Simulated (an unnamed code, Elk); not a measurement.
**Deforming BAs**

```xyz
2
Lattice="0.0000 2.3885 2.3885 2.3885 0.0000 2.3885 2.3885 2.3885 0.0000" Properties=species:S:1:pos:R:3 pbc="T T T"
B     0.0000    0.0000    0.0000
As    3.5827    3.5827    3.5827
```

Atom numbers follow the list: B1, As2.

The cell is COD entry 9008833, as deposited and not checked against the literature; nothing was relaxed.

Computed with DFT, PBE, all-electron APW+lo, Dirac cores, scalar-relativistic bands (Elk 11.2.3 with local patches).

Settings: a Γ-centred 12×12×12 k mesh, Fermi–Dirac smearing of 0.0544 eV, R·Kmax = 8 on the mean sphere radius, lmax = 10, no spin polarisation; the unnamed code's LAPW agrees with Elk's plain run of this crystal within 0.15 eV in the gap (where the two part, Elk's levels and gaps are left out).

Semilocal functionals give too small gaps.

x, y and z are the Cartesian axes of the cell as listed; fractional coordinates follow a strain, and an engineering shear is twice the off-diagonal strain component.

Vzz stands for the principal value of largest size of the field-gradient tensor, whatever its axis.

With xy engineering shear strain of -4 %: Vzz in 10²¹ V/m²: B1 0 → -0.22 (η = 0.92), As2 0 → -2.48 (η = 0.99); gap on the k mesh 1.19 → 1.04 eV.

Task: With this change (atom 1 (B) moved by (0.0577, 0.0577, 0.0577) Å), what becomes of the field gradients and gap?

Result: Vzz in 10²¹ V/m²: B1 0 → 0.18 (η = 0.00), As2 0 → 2.68 (η = 0.00); gap on the k mesh 1.19 → 0.32 eV.

Task: With this change (xy engineering shear strain of -1 %), what becomes of the field gradients and gap?

Result: Vzz in 10²¹ V/m²: B1 0 → -0.05 (η = 0.98), As2 0 → 0.62 (η = 0.99); gap on the k mesh 1.19 → 1.18 eV.

Task: With this change (equal xy, yz and zx engineering shear strains of -3 %), what becomes of the field gradients and gap?

Result: Vzz in 10²¹ V/m²: B1 0 → -0.32 (η = 0.00), As2 0 → -3.88 (η = 0.00); gap on the k mesh 1.19 → 1.10 eV.

Task: With this change (equal xy, yz and zx engineering shear strains of -1 %), what becomes of the field gradients and gap?

Result: Vzz in 10²¹ V/m²: B1 0 → -0.11 (η = 0.00), As2 0 → -1.25 (η = 0.00); gap on the k mesh 1.19 → 1.17 eV.

Task: With this change (equal xy, yz and zx engineering shear strains of +2 %), what becomes of the field gradients and gap?

Result: Vzz in 10²¹ V/m²: B1 0 → 0.22 (η = 0.00), As2 0 → 2.39 (η = 0.00); gap on the k mesh 1.19 → 1.14 eV.

With equal xy, yz and zx engineering shear strains of -2 %: Vzz in 10²¹ V/m²: B1 0 → -0.22 (η = 0.00), As2 0 → -2.55 (η = 0.00); gap on the k mesh 1.19 → 1.14 eV.

With equal xy, yz and zx engineering shear strains of +3 %: Vzz in 10²¹ V/m²: B1 0 → 0.33 (η = 0.00), As2 0 → 3.53 (η = 0.00); gap on the k mesh 1.19 → 1.09 eV.

Wall times with 2 atoms in the input: unnamed code, 37 s, on one thread of Arm Neoverse N1 (where recorded). Time covers all that its run computed. Some hosts were shared, and the unnamed code was a development build.
